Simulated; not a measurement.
# FeNi: magnetic states

The task here is to estimate one member of a computed series from the others.

Method: DFT PBE, scalar-relativistic, plane waves, PAW.

### The structure to begin with

It takes space group P4/mmm (No. 123, tetragonal). Conventional cell: a = 2.533 Å, b = 2.533 Å, c = 3.582 Å, α = 90.00°, β = 90.00°, γ = 90.00°. Fe (site symmetry 4/mmm) has 8 Ni at 2.53 Å and 4 Fe at 2.53 Å as nearest neighbours. Ni (site symmetry 4/mmm) is surrounded by 8 Fe at 2.53 Å and 4 Ni at 2.53 Å.

Coordinates:

```
Fe Ni
1.0
     2.53300    0.00000    0.00000
     0.00000    2.53300    0.00000
     0.00000    0.00000    3.58200
Fe Ni
1 1
Direct
  0.00000 0.00000 0.00000
  0.50000 0.50000 0.50000
```

Source of the structure: the Crystallography Open Database. It is taken as it stands there.

The first run:

Contents of input.yaml:

```yaml
crystal:
  lattice:
    - [2.533, 0.0, 0.0]
    - [0.0, 2.533, 0.0]
    - [0.0, 0.0, 3.582]
  atoms:
    - { symbol: Fe, position: [0.0, 0.0, 0.0], spin: 4.0 }
    - { symbol: Ni, position: [0.5, 0.5, 0.5], spin: 2.0 }
basis:
  ecutwfc: 420
kpoints:
  mp_grid: { grid: [8, 8, 6] }
hamiltonian:
  xc: pbe
scf:
  occupations: { method: gaussian, width: 0.1 }
output:
  forces: true
  stress: true
  eigenvalues: true
  populations: true
magnetization:
  spin_polarized: true
```

On the command line:

```
> dft run input.yaml --threads 1 --pin off --max-ram 2560MiB --backend cpu --events-out ev --progress --plain --runs-dir out
```

Steps of the session up to this table: Probe: one point at the start; The base run; Start: no spin polarisation; Magnetic start: ferromagnetic; Start: large parallel starting moments; Start: ferrimagnetic in the cell, signs +-; Start: antiferromagnetic, doubled cell, propagation vector (0, 0, 1/2); Start: antiferromagnetic, doubled cell, propagation vector (0, 1/2, 0); Magnetic start: ferromagnetic, doubled cell; Start: antiferromagnetic, doubled cell, propagation vector (0, 1/2, 1/2); Magnetic start: small parallel starting moments.

One table of the session follows, with a row left open; its other results are not shown here.

It belongs to the step «Which state is lowest». 

| start | energy above the lowest (meV/atom) | pressure (GPa) |
| --- | --- | --- |
| ferromagnetic | 0.00 | -2.8 |
| large parallel starting moments | 0.00 | -2.8 |
| ferrimagnetic in the cell, signs +- | 0.00 | -2.8 |
| small parallel starting moments | 0.00 | -2.8 |
| antiferromagnetic, doubled cell, propagation vector (0, 0, 1/2) | 78.9 | -3.9 |
| antiferromagnetic, doubled cell, propagation vector (0, 1/2, 0) | ? | ? |
| antiferromagnetic, doubled cell, propagation vector (0, 1/2, 1/2) | 160 | -3.2 |
| no spin | 335 | -16.9 |

Estimate the missing values for antiferromagnetic, doubled cell, propagation vector (0, 1/2, 0).

As computed: energy above the lowest (meV/atom): 96.1; pressure (GPa): -3.9. In the column «energy above the lowest (meV/atom)» it lies between antiferromagnetic, doubled cell, propagation vector (0, 0, 1/2) (78.9) and antiferromagnetic, doubled cell, propagation vector (0, 1/2, 1/2) (160).

Caveats from the session: Where the doubled cell's mesh is not equivalent to the base mesh, its energy counts from a parallel run in the same cell. Only these starts were tried, so a lower state is not ruled out. Warnings in the runs' records: seeded moment not kept, slots ram shed.

Time and hardware: 11 of the runs behind this (PBE single point; inputs of 2 to 4 atoms) took 7.4 s to 5.5 min of wall time each (median 43 s), on one thread of Arm Neoverse V1. The hosts were shared with other jobs. The program was a development build.
